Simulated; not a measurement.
# Ca₂Nb₂O₇, one structure, two calculations

Cell: a structure deposited in the COD, its atoms then relaxed with PBE in this cell.

```cif
data_Ca2Nb2O7
_symmetry_space_group_name_H-M 'Fd-3m:1'
_symmetry_Int_Tables_number 227
_cell_length_a 10.3400
_cell_length_b 10.3400
_cell_length_c 10.3400
_cell_angle_alpha 90.000
_cell_angle_beta 90.000
_cell_angle_gamma 90.000
loop_
_atom_site_label
_atom_site_type_symbol
_atom_site_symmetry_multiplicity
_atom_site_Wyckoff_symbol
_atom_site_fract_x
_atom_site_fract_y
_atom_site_fract_z
Ca Ca 16 c 0.6250 0.6250 0.1250
Nb Nb 16 d 0.1250 0.1250 0.6250
O9 O 8 a 0.5000 0.5000 0.0000
O11 O 48 f 0.1949 0.5000 0.0000
```

One atom of each set is listed; the run and its k-mesh use a cell of 22 atoms with edges of 7.31, 7.31, 7.31 Å.

First run. Level of theory: DFT, PBE, plane waves and PAW, scalar-relativistic, 420 eV cutoff, Γ-centred 4×4×4 k-points, Fermi–Dirac smearing 0.02 eV.

```csv
site,V_zz (10²¹ V/m²),η
Ca,-9.12,0.00
Nb,4.44,0.00
O11,-0.28,0.91
```

Second run. The same atoms and settings, except that the functional is r2SCAN and the cutoff is 500 eV.

Task: Given the first result, estimate the second.

Result: 

```tsv
site	V_zz	η	change of V_zz
Ca	-9.28	0.00	-0.16
Nb	4.52	0.00	+0.08
O11	-0.39	0.22	-0.11
```

The largest change of V_zz is on Ca, from -9.12 to -9.28. In per cent, |V_zz| changes by +2 on Ca, +2 on Nb (all sites that start above 0.5). Where |V_zz| stays above 0.1, η moves most on O11, from 0.91 to 0.22. Sites without a gradient aren't listed.

Without spin–orbit coupling (the program notes it for Nb) the gradients can shift by some per cent, and by up to a factor of two, as the program warns.
For the first run: At this cell the PBE pressure is 8 GPa, so with PBE the cell would grow if it were relaxed.

Of two timed runs behind this (inputs of 22 atoms), the shorter took 56 s of wall time and the longer 61 s, on one thread of Arm Neoverse V2. Launch command: `dft run input.yaml --threads 1 --pin off --max-ram 2560MiB --backend cpu --events-out ev --progress --plain --runs-dir out`. The hosts were shared with other jobs. The program was a development build.
